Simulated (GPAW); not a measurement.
# BeTe (F-43m) in GPAW: further runs

Aim: see how the results for BeTe move with the level of theory and the settings. Levels: PBEsol, RPBE. Tasks: relaxation of cell and atoms.

All numbers are computed with GPAW 26.7.0; they aren't measurements. Logs are shortened: lines on timing, memory, paths and dates and some standing lists are left out, and cuts for length are marked. The log counts tension as positive stress, the text compression.

### Step 1. Starting point

It takes space group F-43m (No. 216, cubic). The conventional cell has a = 5.540 Å, b = 5.540 Å, c = 5.540 Å, α = 90.00°, β = 90.00°, γ = 90.00°. Around Te (site symmetry -43m) lie 4 Be at 2.40 Å. Be (site symmetry -43m) has 4 Te at 2.40 Å as nearest neighbours.

### Step 2. Relaxation of cell and atoms, PBEsol

run.py

```python
from ase.filters import FrechetCellFilter
from ase.io import read, write
from ase.optimize import FIRE
from gpaw import GPAW, PW, setup_paths

setup_paths.insert(0, '.')

atoms = read('BeTe.xyz')

calc = GPAW(mode=PW(800),
            xc='PBEsol',
            kpts={'size': (8, 8, 8), 'gamma': True},
            occupations={'name': 'fermi-dirac', 'width': 0.05},
            nbands=11,
            convergence={'density': 1e-05, 'forces': 0.0001},
            maxiter=150,
            txt='gpaw.txt')
atoms.calc = calc
opt = FIRE(FrechetCellFilter(atoms), trajectory='relax.traj', logfile='-')
done = opt.run(fmax=0.02, steps=100)
calc.write('gs.gpw')
write('result.traj', atoms)
print('Converged:', done)
print('Cell:', atoms.cell.cellpar().round(4))
print('Volume:', round(atoms.get_volume(), 4))
print(atoms.get_scaled_positions().round(5))
```

BeTe.xyz

```xyz
2
Lattice="0.0000000000 2.7700000000 2.7700000000 2.7700000000 0.0000000000 2.7700000000 2.7700000000 2.7700000000 0.0000000000" Properties=species:S:1:pos:R:3 pbc="T T T"
Te     4.1550000000      4.1550000000      4.1550000000
Be     0.0000000000      0.0000000000      0.0000000000
```

Potentials or basis: PAW data sets generated in the run's folder for this functional, pw.

The run is started by

```
gpaw-setup -f PBEsol Be Te
OMP_NUM_THREADS=1 python run.py
```

gpaw.txt:

```text
__  _  _
 | _ |_)|_||  |
 |__||  | ||/\| - 26.7.0

Input parameters:
  mode=PW(ecut=800.0),
  convergence={'density': 1e-05, 'forces': 0.0001},
  kpts=MonkhorstPack(size=(8, 8, 8), gamma=True),
  maxiter=150,
  nbands=11,
  occupations=Occupations(name='fermi-dirac', width=0.05),
  xc=XC(name='PBEsol')

Diagonalizing LCAO Hamiltonian
Converting LCAO to pw mode

                    Te

       Be

Atoms  # Å, Bohr magnetons
|   | symbol |        x |        y |        z |    initial magnetic moments |
|---|--------|----------|----------|----------|-----------------------------|
| 0 |     Te | 4.155000 | 4.155000 | 4.155000 | ( 0.0000,  0.0000,  0.0000) |
| 1 |     Be | 0.000000 | 0.000000 | 0.000000 | ( 0.0000,  0.0000,  0.0000) |

Unit cell  # Å
| periodic |        x |        y |        z |  lengths |    angles |
|----------|----------|----------|----------|----------|-----------|
|      yes | 0.000000 | 2.770000 | 2.770000 | 3.917372 | 60.000000 |
|      yes | 2.770000 | 0.000000 | 2.770000 | 3.917372 | 60.000000 |
|      yes | 2.770000 | 2.770000 | 0.000000 | 3.917372 | 60.000000 |

Number of symmetries: 24
Symmetry operations  # r_c * U_cc + t_c -> r_c
|    | kind |            matrix            |
|----|------|------------------------------|
|  0 |  E   |  1, 0, 0,  0, 1, 0,  0, 0, 1 |
|  1 |  σ   |  1, 0, 0,  0, 0, 1,  0, 1, 0 |
|  2 |  σ   |  1, 0,-1,  0, 1,-1,  0, 0,-1 |
|  3 |  C3  |  1, 0,-1,  0, 0,-1,  0, 1,-1 |
|  4 |  C3  |  1,-1, 0,  0,-1, 1,  0,-1, 0 |
|  5 |  σ   |  1,-1, 0,  0,-1, 0,  0,-1, 1 |
|  6 |  σ   |  0, 1, 0,  1, 0, 0,  0, 0, 1 |
|  7 |  C3  |  0, 1, 0,  0, 0, 1,  1, 0, 0 |
|  8 |  C2  |  0, 1,-1,  1, 0,-1,  0, 0,-1 |
|  9 |  S4  |  0, 1,-1,  0, 0,-1,  1, 0,-1 |
| 10 |  C3  |  0, 0, 1,  1, 0, 0,  0, 1, 0 |
| 11 |  σ   |  0, 0, 1,  0, 1, 0,  1, 0, 0 |
| 12 |  S4  |  0, 0,-1,  1, 0,-1,  0, 1,-1 |
| 13 |  C3  |  0, 0,-1,  0, 1,-1,  1, 0,-1 |
[... 197 lines left out ...]
Stress tensor  # eV/Ang^3
|         x |         y |         z |
|-----------|-----------|-----------|
| -0.013232 |  0.000000 |  0.000000 |
|  0.000000 | -0.013232 |  0.000000 |
|  0.000000 |  0.000000 | -0.013232 |

Forces  # eV/Ang
|       x |       y |        z |
|---------|---------|----------|
| 0.00000 | 0.00000 | -0.00000 |  # Te   0
| 0.00000 | 0.00000 |  0.00000 |  # Be   1

Interpolating wave functions to new cell

                    Te

       Be

Atoms  # Å, Bohr magnetons
|   | symbol |         x |        y |        z |    initial magnetic moments |
|---|--------|-----------|----------|----------|-----------------------------|
| 0 |     Te |  4.160847 | 4.160847 | 4.160847 | ( 0.0000,  0.0000,  0.0000) |
| 1 |     Be | -0.000000 | 0.000000 | 0.000000 | ( 0.0000,  0.0000,  0.0000) |

Unit cell  # Å
| periodic |         x |         y |         z |  lengths |    angles |
|----------|-----------|-----------|-----------|----------|-----------|
|      yes | -0.000000 |  2.773898 |  2.773898 | 3.922884 | 60.000000 |
|      yes |  2.773898 | -0.000000 |  2.773898 | 3.922884 | 60.000000 |
|      yes |  2.773898 |  2.773898 | -0.000000 | 3.922884 | 60.000000 |

Number of symmetries: 24
Symmetry operations  # r_c * U_cc + t_c -> r_c
|    | kind |            matrix            |
|----|------|------------------------------|
|  0 |  E   |  1, 0, 0,  0, 1, 0,  0, 0, 1 |
|  1 |  σ   |  1, 0, 0,  0, 0, 1,  0, 1, 0 |
|  2 |  σ   |  1, 0,-1,  0, 1,-1,  0, 0,-1 |
|  3 |  C3  |  1, 0,-1,  0, 0,-1,  0, 1,-1 |
|  4 |  C3  |  1,-1, 0,  0,-1, 1,  0,-1, 0 |
|  5 |  σ   |  1,-1, 0,  0,-1, 0,  0,-1, 1 |
|  6 |  σ   |  0, 1, 0,  1, 0, 0,  0, 0, 1 |
|  7 |  C3  |  0, 1, 0,  0, 0, 1,  1, 0, 0 |
|  8 |  C2  |  0, 1,-1,  1, 0,-1,  0, 0,-1 |
|  9 |  S4  |  0, 1,-1,  0, 0,-1,  1, 0,-1 |
| 10 |  C3  |  0, 0, 1,  1, 0, 0,  0, 1, 0 |
| 11 |  σ   |  0, 0, 1,  0, 1, 0,  1, 0, 0 |
| 12 |  S4  |  0, 0,-1,  1, 0,-1,  0, 1,-1 |
| 13 |  C3  |  0, 0,-1,  0, 1,-1,  1, 0,-1 |
[... 214 lines left out ...]
Atoms  # Å, Bohr magnetons
|   | symbol |         x |        y |         z |    initial magnetic moments |
|---|--------|-----------|----------|-----------|-----------------------------|
| 0 |     Te |  4.171788 | 4.171788 |  4.171788 | ( 0.0000,  0.0000,  0.0000) |
| 1 |     Be | -0.000000 | 0.000000 | -0.000000 | ( 0.0000,  0.0000,  0.0000) |

Unit cell  # Å
| periodic |        x |        y |         z |  lengths |    angles |
|----------|----------|----------|-----------|----------|-----------|
|      yes | 0.000000 | 2.781192 |  2.781192 | 3.933200 | 60.000000 |
|      yes | 2.781192 | 0.000000 |  2.781192 | 3.933200 | 60.000000 |
|      yes | 2.781192 | 2.781192 | -0.000000 | 3.933200 | 60.000000 |

Number of symmetries: 24
Symmetry operations  # r_c * U_cc + t_c -> r_c
|    | kind |            matrix            |
|----|------|------------------------------|
|  0 |  E   |  1, 0, 0,  0, 1, 0,  0, 0, 1 |
|  1 |  σ   |  1, 0, 0,  0, 0, 1,  0, 1, 0 |
|  2 |  σ   |  1, 0,-1,  0, 1,-1,  0, 0,-1 |
|  3 |  C3  |  1, 0,-1,  0, 0,-1,  0, 1,-1 |
|  4 |  C3  |  1,-1, 0,  0,-1, 1,  0,-1, 0 |
|  5 |  σ   |  1,-1, 0,  0,-1, 0,  0,-1, 1 |
|  6 |  σ   |  0, 1, 0,  1, 0, 0,  0, 0, 1 |
|  7 |  C3  |  0, 1, 0,  0, 0, 1,  1, 0, 0 |
|  8 |  C2  |  0, 1,-1,  1, 0,-1,  0, 0,-1 |
|  9 |  S4  |  0, 1,-1,  0, 0,-1,  1, 0,-1 |
| 10 |  C3  |  0, 0, 1,  1, 0, 0,  0, 1, 0 |
| 11 |  σ   |  0, 0, 1,  0, 1, 0,  1, 0, 0 |
| 12 |  S4  |  0, 0,-1,  1, 0,-1,  0, 1,-1 |
| 13 |  C3  |  0, 0,-1,  0, 1,-1,  1, 0,-1 |
[... 215 lines left out ...]
Atoms  # Å, Bohr magnetons
|   | symbol |         x |        y |         z |    initial magnetic moments |
|---|--------|-----------|----------|-----------|-----------------------------|
| 0 |     Te |  4.186424 | 4.186424 |  4.186424 | ( 0.0000,  0.0000,  0.0000) |
| 1 |     Be | -0.000000 | 0.000000 | -0.000000 | ( 0.0000,  0.0000,  0.0000) |

Unit cell  # Å
| periodic |         x |        y |        z |  lengths |    angles |
|----------|-----------|----------|----------|----------|-----------|
|      yes | -0.000000 | 2.790949 | 2.790949 | 3.946999 | 60.000000 |
|      yes |  2.790949 | 0.000000 | 2.790949 | 3.946999 | 60.000000 |
|      yes |  2.790949 | 2.790949 | 0.000000 | 3.946999 | 60.000000 |

Number of symmetries: 24
Symmetry operations  # r_c * U_cc + t_c -> r_c
|    | kind |            matrix            |
|----|------|------------------------------|
|  0 |  E   |  1, 0, 0,  0, 1, 0,  0, 0, 1 |
|  1 |  σ   |  1, 0, 0,  0, 0, 1,  0, 1, 0 |
|  2 |  σ   |  1, 0,-1,  0, 1,-1,  0, 0,-1 |
|  3 |  C3  |  1, 0,-1,  0, 0,-1,  0, 1,-1 |
|  4 |  C3  |  1,-1, 0,  0,-1, 1,  0,-1, 0 |
|  5 |  σ   |  1,-1, 0,  0,-1, 0,  0,-1, 1 |
|  6 |  σ   |  0, 1, 0,  1, 0, 0,  0, 0, 1 |
|  7 |  C3  |  0, 1, 0,  0, 0, 1,  1, 0, 0 |
|  8 |  C2  |  0, 1,-1,  1, 0,-1,  0, 0,-1 |
|  9 |  S4  |  0, 1,-1,  0, 0,-1,  1, 0,-1 |
| 10 |  C3  |  0, 0, 1,  1, 0, 0,  0, 1, 0 |
| 11 |  σ   |  0, 0, 1,  0, 1, 0,  1, 0, 0 |
| 12 |  S4  |  0, 0,-1,  1, 0,-1,  0, 1,-1 |
| 13 |  C3  |  0, 0,-1,  0, 1,-1,  1, 0,-1 |
[... 215 lines left out ...]
Atoms  # Å, Bohr magnetons
|   | symbol |         x |        y |         z |    initial magnetic moments |
|---|--------|-----------|----------|-----------|-----------------------------|
| 0 |     Te |  4.202901 | 4.202901 |  4.202901 | ( 0.0000,  0.0000,  0.0000) |
| 1 |     Be | -0.000000 | 0.000000 | -0.000000 | ( 0.0000,  0.0000,  0.0000) |

Unit cell  # Å
| periodic |         x |         y |        z |  lengths |    angles |
|----------|-----------|-----------|----------|----------|-----------|
|      yes | -0.000000 |  2.801934 | 2.801934 | 3.962533 | 60.000000 |
|      yes |  2.801934 | -0.000000 | 2.801934 | 3.962533 | 60.000000 |
|      yes |  2.801934 |  2.801934 | 0.000000 | 3.962533 | 60.000000 |

Number of symmetries: 24
Symmetry operations  # r_c * U_cc + t_c -> r_c
|    | kind |            matrix            |
|----|------|------------------------------|
|  0 |  E   |  1, 0, 0,  0, 1, 0,  0, 0, 1 |
|  1 |  σ   |  1, 0, 0,  0, 0, 1,  0, 1, 0 |
|  2 |  σ   |  1, 0,-1,  0, 1,-1,  0, 0,-1 |
|  3 |  C3  |  1, 0,-1,  0, 0,-1,  0, 1,-1 |
|  4 |  C3  |  1,-1, 0,  0,-1, 1,  0,-1, 0 |
|  5 |  σ   |  1,-1, 0,  0,-1, 0,  0,-1, 1 |
|  6 |  σ   |  0, 1, 0,  1, 0, 0,  0, 0, 1 |
|  7 |  C3  |  0, 1, 0,  0, 0, 1,  1, 0, 0 |
|  8 |  C2  |  0, 1,-1,  1, 0,-1,  0, 0,-1 |
|  9 |  S4  |  0, 1,-1,  0, 0,-1,  1, 0,-1 |
| 10 |  C3  |  0, 0, 1,  1, 0, 0,  0, 1, 0 |
| 11 |  σ   |  0, 0, 1,  0, 1, 0,  1, 0, 0 |
| 12 |  S4  |  0, 0,-1,  1, 0,-1,  0, 1,-1 |
| 13 |  C3  |  0, 0,-1,  0, 1,-1,  1, 0,-1 |
[... 189 lines left out ...]
Gap: 1.835 eV
Transition (v -> c):
  (s=0, k=0, n=3, [0.00, 0.00, 0.00]) -> (s=0, k=24, n=4, [0.50, 0.50, 0.00])
Direct/indirect transitions are different
Direct gap: 3.613 eV
Transition at: (s=0, k=0, n=3, [0.00, 0.00, 0.00])

Stress tensor  # eV/Ang^3
|         x |         y |        z |
|-----------|-----------|----------|
|  0.000621 | -0.000000 | 0.000000 |
| -0.000000 |  0.000621 | 0.000000 |
|  0.000000 |  0.000000 | 0.000621 |

Forces  # eV/Ang
|       x |       y |        z |
|---------|---------|----------|
| 0.00000 | 0.00000 | -0.00000 |  # Te   0
| 0.00000 | 0.00000 | -0.00000 |  # Be   1

# Writing to gs.gpw (mode='')
```

Wall time 2.2 min (1 thread of AMD EPYC, shared host); peak memory 0.2 GiB.

What came out:

| Property | Result |
| --- | --- |
| Free energy | -8.2766 eV |
| Relaxed volume | 22.00 Å³/atom |
| Relaxed cell | a = 3.963 Å, b = 3.963 Å, c = 3.963 Å, α = 60.00°, β = 60.00°, γ = 60.00° |
| Space group after relaxing (to 0.05 Å) | F-43m (No. 216) |
| Energy gained by relaxing | 4.6 meV/atom |
| Ionic steps | 5 |
| Pressure after relaxing | -0.1 GPa |
| Band gap on the k mesh | 1.84 eV, indirect (least direct gap 3.61 eV) |

Step by step:
```
step  energy change (eV)  largest force (eV/Å)  pressure (GPa)  volume (Å³)
   1              0.0000                0.0000            2.12        42.51
   2             -0.0022                0.0000            1.83        42.69
   3             -0.0055                0.0000            1.30        43.03
   4             -0.0083                0.0000            0.63        43.48
   5             -0.0091                0.0000           -0.10        44.00
```

Final structure:
```
Te Be
1.0
     0.00000    2.80193    2.80193
     2.80193    0.00000    2.80193
     2.80193    2.80193    0.00000
Te Be
1 1
Direct
  0.75000 0.75000 0.75000
  0.00000 0.00000 0.00000
```

Caveat: the real-space grid changes only in steps as the cell moves; spin-orbit coupling is left out, which moves the levels of the heavy elements. As with any semilocal functional, this PBEsol gap is likely too small.

### Step 3. Relaxation of cell and atoms, RPBE

run.py

```python
from ase.filters import FrechetCellFilter
from ase.io import read, write
from ase.optimize import LBFGS
from gpaw import GPAW, PW

atoms = read('POSCAR')

calc = GPAW(mode=PW(800),
            xc='RPBE',
            kpts={'size': (8, 8, 8), 'gamma': True},
            occupations={'name': 'fermi-dirac', 'width': 0.05},
            nbands=11,
            convergence={'density': 1e-05, 'forces': 0.0001},
            maxiter=150,
            txt='gpaw.txt')
atoms.calc = calc
opt = LBFGS(FrechetCellFilter(atoms), trajectory='relax.traj', logfile='-')
done = opt.run(fmax=0.02, steps=60)
calc.write('gs.gpw')
write('result.traj', atoms)
print('Converged:', done)
print('Cell:', atoms.cell.cellpar().round(4))
print('Volume:', round(atoms.get_volume(), 4))
print(atoms.get_scaled_positions().round(5))
```

POSCAR

```
BeTe
1.0
    0.0000000000      2.7700000000      2.7700000000
    2.7700000000      0.0000000000      2.7700000000
    2.7700000000      2.7700000000      0.0000000000
Te Be
1 1
Direct
    0.7500000000      0.7500000000      0.7500000000
    0.0000000000      0.0000000000      0.0000000000
```

Potentials or basis: the program's PAW data sets (release 1.2.1) made for this functional, pw.

The run is started by

```
OMP_NUM_THREADS=1 python run.py
```

It took 1.8 min on 1 thread of AMD EPYC, shared host; peak memory 0.2 GiB.

The run converged. Its results:

```
Free energy                            : -7.0335 eV
Relaxed volume                         : 23.39 Å³/atom
Relaxed cell                           : a = 4.045 Å, b = 4.045 Å, c = 4.045 Å, α = 60.00°, β = 60.00°, γ = 60.00°
Space group after relaxing (to 0.05 Å) : F-43m (No. 216)
Energy gained by relaxing              : 38.4 meV/atom
Ionic steps                            : 4
Pressure after relaxing                : 0.0 GPa
Band gap on the k mesh                 : 2.19 eV, indirect (least direct gap 3.59 eV)
```

Step by step:
| step | energy change (eV) | largest force (eV/Å) | pressure (GPa) | volume (Å³) |
| --- | --- | --- | --- | --- |
| 1 | 0.0000 | 0.0000 | 6.19 | 42.51 |
| 2 | -0.0261 | 0.0000 | 4.89 | 43.26 |
| 3 | -0.0764 | 0.0000 | 0.37 | 46.49 |
| 4 | -0.0768 | 0.0000 | 0.03 | 46.79 |

Final structure:
```cif
data_structure
_symmetry_space_group_name_H-M 'P 1'
_symmetry_Int_Tables_number 1
_cell_length_a 4.0446
_cell_length_b 4.0446
_cell_length_c 4.0446
_cell_angle_alpha 60.000
_cell_angle_beta 60.000
_cell_angle_gamma 60.000
_cell_volume 46.79
loop_
_atom_site_label
_atom_site_type_symbol
_atom_site_fract_x
_atom_site_fract_y
_atom_site_fract_z
_atom_site_occupancy
Te1 Te 0.75000 0.75000 0.75000 1
Be1 Be 0.00000 0.00000 0.00000 1
```

Levels at points of the mesh, in eV from the valence-band top:
| k point | band 1 | band 2 | band 3 | band 4 | band 5 | band 6 | band 7 |
| --- | --- | --- | --- | --- | --- | --- | --- |
| (0.00, 0.00, 0.00) | -11.96 | 0.00 | 0.00 | 0.00 | 3.59 | 3.69 | 3.69 |
| (0.50, 0.50, 0.00) | -10.27 | -4.87 | -2.47 | -2.47 | 2.19 | 2.79 | 9.52 |
| (0.50, 0.50, 0.50) | -10.72 | -5.23 | -1.06 | -1.06 | 3.02 | 4.66 | 4.66 |

Caveat: the real-space grid changes only in steps as the cell moves; spin-orbit coupling is left out, which moves the levels of the heavy elements; the volume moved by +10 % from the deposited cell, more than functionals usually miss. Expect the measured gap to be larger: semilocal functionals such as RPBE lack the derivative discontinuity.
